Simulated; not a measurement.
Input and command of a plane-wave DFT calculation:

```yaml
crystal:
  lattice:
    - [3.382681739, 0.0, 0.0]
    - [0.0, 3.382681739, 0.0]
    - [0.0, 0.0, 28.5217101868]
  atoms:
    - { symbol: As, position: [0.0, 0.5, 0.2980185951] }
    - { symbol: B, position: [0.5, 0.5, 0.3399501129] }
    - { symbol: As, position: [0.5, 0.0, 0.3818816307] }
    - { symbol: B, position: [0.0, 0.0, 0.4238131485] }
    - { symbol: As, position: [0.0, 0.5, 0.4659111234] }
    - { symbol: B, position: [0.5, 0.5, 0.5071050394] }
    - { symbol: As, position: [0.5, 0.0, 0.5506455427] }
    - { symbol: B, position: [0.0, 0.0, 0.5859789119] }
    - { symbol: C, position: [0.0, 0.0, 0.6441801904] }
    - { symbol: O, position: [0.0, 0.0, 0.6845003533] }
basis:
  ecutwfc: 500
kpoints:
  mp_grid: { grid: [8, 8, 1] }
hamiltonian:
  xc: r2scan
scf:
  occupations: { method: gaussian, width: 0.05 }
output:
  forces: true
  eigenvalues: true
relax:
  adjacent_minimum: "off"
  f_tol: 0.03
  max_steps: 70
  constraints: [{ sites: [0, 1, 2, 3] }]
efield:
  axis: 3
  dipole_correction: true
  ramp_width: 0.04
```

```bash
dft run input.yaml --threads 2 --pin off --max-ram 5120MiB --backend cpu --events-out ev --progress --plain --runs-dir out
```

Processor: AMD EPYC 9R45 96-Core Processor (Zen 5), 2 threads, on a host shared with other jobs.

**Question.** How long does it run, and how much memory does it take?

**Answer.** About 92 s on 2 threads of AMD EPYC 9R45 96-Core Processor (Zen 5), with other jobs on the host, peak memory 1.3 GiB. It solves 51 bands at 25 k points (the mesh reduced by symmetry) with about 8297 plane waves, in 64 SCF iterations over 6 ionic steps.
